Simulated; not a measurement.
The system is BaO.

```
CELL_PARAMETERS angstrom
0.00000 2.75000 2.75000
2.75000 0.00000 2.75000
2.75000 2.75000 0.00000
ATOMIC_POSITIONS crystal
Ba 0.00000 0.00000 0.00000
O 0.50000 0.50000 0.50000
```

```yaml
Program: an electronic-structure code
Task: relaxation of cell and atoms
Functional: BLYP
Dispersion: D4
Potentials_or_basis: built-in PAW
Cutoff: "420 eV (not typed: the program's choice for these potentials)"
k_mesh: 8 × 8 × 8
Occupations: fermi-dirac, width 0.05 eV
Spin: no spin polarisation
```

At the start: volume 20.80 Å³/atom.

Problem. How do energy, volume and symmetry change on relaxing?

Solution. It ends after 6 steps and the volume is 21.71 Å³/atom (+4.4 %); space group Fm-3m (No. 225, to 0.05 Å).

The path:
| step | energy change (eV) | largest force (eV/Å) | volume (Å³) |
| --- | --- | --- | --- |
| 1 | 0.0000 | 0.0000 | 41.59 |
| 2 | -0.0129 | 0.0000 | 43.53 |
| 3 | -0.0135 | 0.0000 | 43.34 |
| 4 | -0.0182 | 0.0000 | 43.34 |
| 5 | -0.0181 | 0.0000 | 43.42 |
| 6 | -0.0182 | 0.0000 | 43.42 |

Final structure:
```yaml
crystal:
  lattice:
    - [0.00000, 2.78964, 2.78964]
    - [2.78964, 0.00000, 2.78964]
    - [2.78964, 2.78964, 0.00000]
  atoms:
    - { symbol: Ba, position: [0.00000, 0.00000, 0.00000] }
    - { symbol: O, position: [0.50000, 0.50000, 0.50000] }
```

Caveat: the plane-wave basis is chosen anew once the cell has moved, so the energies of steps on either side of that aren't comparable; the pressure holds a Pulay correction of +0.3 GPa for the finite cutoff; the PAW data sets come from PBE, with cores solved anew for the run's functional, which leaves a small shift of forces and pressure.

Timing: the BLYP+D4 cell relaxation behind this (2 atoms in its input) took 5.7 s of wall time on 2 threads of Intel Xeon Platinum 8259CL (Skylake/Cascade Lake), with a peak memory of 0.38 GiB. The command was `dft run input.yaml --threads 2 --pin off --max-ram 5632MiB --backend cpu --events-out ev --progress --plain --runs-dir out`. The host was shared, so the time is rough. The program was a development build.
